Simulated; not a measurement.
## 113In NMR of the central transition in CdIn2O4

Cell: a structure deposited in the COD whose atoms were relaxed with PBE, the cell held.

```cif
data_CdIn2O4
_symmetry_space_group_name_H-M 'Fd-3m:1'
_symmetry_Int_Tables_number 227
_cell_length_a 9.1660
_cell_length_b 9.1660
_cell_length_c 9.1660
_cell_angle_alpha 90.000
_cell_angle_beta 90.000
_cell_angle_gamma 90.000
loop_
_atom_site_label
_atom_site_type_symbol
_atom_site_symmetry_multiplicity
_atom_site_Wyckoff_symbol
_atom_site_fract_x
_atom_site_fract_y
_atom_site_fract_z
Cd Cd 8 a 0.5000 0.5000 0.0000
In In 16 d 0.1250 0.1250 0.6250
O O 32 e 0.3625 0.3625 0.8625
```

One atom of each set is listed; the run and its k-mesh use a cell of 14 atoms with edges of 6.48, 6.48, 6.48 Å.

Method: Kohn–Sham DFT, PBE, plane waves and PAW, scalar-relativistic, 420 eV cutoff, Γ-centred 4×4×4 k-points, Fermi–Dirac smearing 0.02 eV.

113In has I = 9/2 and Q = 761.0 mb (Pyykkö 2018); at 7.05 T its Larmor frequency is ν₀ = 66.0 MHz (from the bare nuclear moment; shielding lowers the observed one by a per cent or two). Only the quadrupole interaction is simulated: positions count from each site's isotropic chemical shift, and shift anisotropy, dipolar and J coupling are left out.

Question: What does the 113In spectrum (static powder) show for each site?

Answer: 

| site | first shell | C_Q (MHz) | η | P_Q (MHz) | δ_QIS (ppm) | breadth (kHz) |
| --- | --- | --- | --- | --- | --- | --- |
| In | 6 O at 2.18 Å | -88.7 | 0.00 | 88.7 | -2505 | 862 |

δ_QIS = −(ν_Q²/30ν₀²)[I(I+1) − 3/4](1 + η²/3) × 10⁶ ppm with ν_Q = 3|C_Q|/[2I(2I−1)]; it falls as 1/B₀² in ppm, and the breadth as 1/B₀ in kHz.

An axis of threefold or higher order runs through In, so V_zz lies along it and η is zero.

At this cell the PBE pressure is 7 GPa, so with PBE the cell would grow if it were relaxed. Without spin–orbit coupling (the program notes it for In) the gradients can shift by some per cent, and by up to a factor of two, as the program warns.

The relaxation (3 steps) took 33 s of wall time (33 s of CPU time) and 0.66 GiB at its peak, on 1 thread of Intel Xeon Platinum 8259CL CPU @ 2.50GHz (Skylake/Cascade Lake) (x86_64; 32 cores open to the job, memory cap 2.5 GiB, no GPU), a shared host with a load of 0.7 a core.
